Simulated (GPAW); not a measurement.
Wanted: an ASE script for a GPAW 26.7.0 run.

| Quantity | Value |
| --- | --- |
| Task | band structure |
| Functional | optB88-vdW |
| Potentials or basis | GPAW PAW data sets (gpaw-data 1.2.1) |
| Cutoff | 600 eV |
| Basis | pw |
| k mesh | 8 × 8 × 8 |
| Occupations | fermi-dirac, width 0.05 eV |
| Spin | spin-orbit coupling, no magnetisation |
| Maxiter | 150 |
| older calculator (legacy_gpaw) | yes |
| Band path | GXWKGLUWLK,UX |
| Band points | 100 |
| spin axis theta (degrees) | 90 |
| spin axis phi (degrees) | 0 |
| Soc after scf | second variation |

The structure of AlAs lies in AlAs.xyz:

```xyz
2
Lattice="0.0000000000 2.8304000000 2.8304000000 2.8304000000 0.0000000000 2.8304000000 2.8304000000 2.8304000000 0.0000000000" Properties=species:S:1:pos:R:3 pbc="T T T"
As     4.2456000000      4.2456000000      4.2456000000
Al     0.0000000000      0.0000000000      0.0000000000
```

One way to write it, as run:

run.py

```python
import numpy as np
from ase.dft.bandgap import bandgap
from ase.io import read, write
from gpaw import GPAW, PW
from gpaw.spinorbit import soc_eigenstates

atoms = read('AlAs.xyz')

calc = GPAW(mode=PW(600),
            xc={'name': 'optB88-vdW', 'backend': 'libvdwxc'},
            kpts={'size': (8, 8, 8), 'gamma': True},
            occupations={'name': 'fermi-dirac', 'width': 0.05},
            nbands=11,
            convergence={'density': 1e-05, 'energy': 1e-05},
            maxiter=150,
            legacy_gpaw=True,
            txt='gpaw.txt')
atoms.calc = calc
energy = atoms.get_potential_energy()
forces = atoms.get_forces()
calc.write('gs.gpw')
write('result.traj', atoms)
print(f'Energy: {energy:.6f} eV')
print('Forces (eV/A):')
print(forces.round(4))
print('Fermi level:', round(calc.get_fermi_level(), 4), 'eV')
print(f'Gap: {bandgap(calc)[0]:.4f} eV, direct: {bandgap(calc, direct=True)[0]:.4f} eV')

path = atoms.cell.bandpath('GXWKGLUWLK,UX', npoints=100, eps=1e-4)
bs_calc = calc.fixed_density(kpts=path, symmetry='off', nbands=21,
                             convergence={'bands': 'CBM+6.0', 'eigenstates': 1e-6}, txt='bands.txt')
bs = bs_calc.band_structure()
bs.write('bs.json')
print(f'Gap on the path: {bandgap(bs_calc)[0]:.4f} eV')

soc = soc_eigenstates(bs_calc, theta=90, phi=0)
np.savetxt('soc_bands.dat', soc.eigenvalues(), fmt='%.4f')
mesh = soc_eigenstates('gs.gpw', theta=90, phi=0)
np.savetxt('soc_mesh.dat', mesh.eigenvalues(), fmt='%.4f')
print('Fermi level with spin-orbit coupling:', round(mesh.fermi_level, 4), 'eV')
```

Potentials or basis: GPAW PAW data sets (gpaw-data 1.2.1), pw.

Run with:

```console
$ OMP_NUM_THREADS=1 python run.py
```

Results of the run:

| Property | Result |
| --- | --- |
| Band gap on the k mesh | 1.42 eV, indirect (least direct gap 2.01 eV) |
| Band gap along the path | 1.42 eV, indirect (least direct gap 2.01 eV) |

Caveat: spin-orbit coupling was added after a scalar SCF, so levels and gaps hold it while energy, forces, pressure and moments don't; this program's spin-orbit splittings come out too wide for heavy elements; the PAW data sets were made with another functional, which shifts forces and pressure a little.

Wall time 19 s on 1 thread of AMD EPYC 9R14 (Zen 4), with other jobs on the host, peak memory 0.31 GiB.
